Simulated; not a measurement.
The system is Gd2CCl2.

```
Gd Cl C
1.0
     3.76330    0.00000    0.00000
    -1.88165    3.25911    0.00000
     0.00000    0.00000    9.45930
Gd Cl C
2 2 1
Direct
  0.66667 0.33333 0.64525
  0.33333 0.66667 0.35475
  0.66667 0.33333 0.16570
  0.33333 0.66667 0.83430
  0.00000 0.00000 0.50000
```

```yaml
Program: an electronic-structure code
Task: relaxation of cell and atoms
Functional: PBEsol
Dispersion: D3(BJ)-ATM
Potentials_or_basis: built-in PAW
Cutoff: "420 eV (not typed: the program's choice for these potentials)"
k_mesh: 8 × 8 × 3
Occupations: fermi-dirac, width 0.05 eV
Spin: collinear spin, ferromagnetic start
Starting_moments: "[7.0, 7.0, 0.0, 0.0, 0.0] μB"
```

At the start: volume 23.20 Å³/atom.

Q: Where does the relaxation end?

A: It ends after 7 steps and the volume is 21.09 Å³/atom (-9.1 %); space group P-3m1 (No. 164, to 0.05 Å); moment 14.00 μB per cell.

The path:
```csv
step,energy change (eV),largest force (eV/Å),volume (Å³)
1,0.0000,0.4832,116.02
2,-0.1141,0.3355,109.56
3,-0.1314,0.1855,107.11
4,-0.1401,0.0836,104.07
5,-0.1429,0.0329,105.40
6,-0.1430,0.0003,105.47
7,-0.1403,0.0002,105.47
```

Final structure:
```
Gd Cl C
1.0
     3.68675    0.00000    0.00000
    -1.84337    3.19282    0.00000
     0.00000    0.00000    8.96023
Gd Cl C
2 2 1
Direct
  0.66667 0.33333 0.65166
  0.33333 0.66667 0.34834
  0.66667 0.33333 0.15584
  0.33333 0.66667 0.84416
  0.00000 0.00000 0.50000
```

Caveat: the plane-wave basis is chosen anew once the cell has moved, so the energies of steps on either side of that aren't comparable; without U or exact exchange the f levels are misplaced, which can shift volumes; the PAW data sets come from PBE, with cores solved anew for the run's functional, which leaves a small shift of forces and pressure.

The run behind this (5 atoms in its input) took 70 s (wall time) on 2 threads of Arm Neoverse V2, with a peak memory of 0.54 GiB. The command was `dft run input.yaml --threads 2 --pin off --max-ram 5632MiB --backend cpu --events-out ev --progress --plain --runs-dir out`. The host was shared, so the time is rough. The program was a development build.
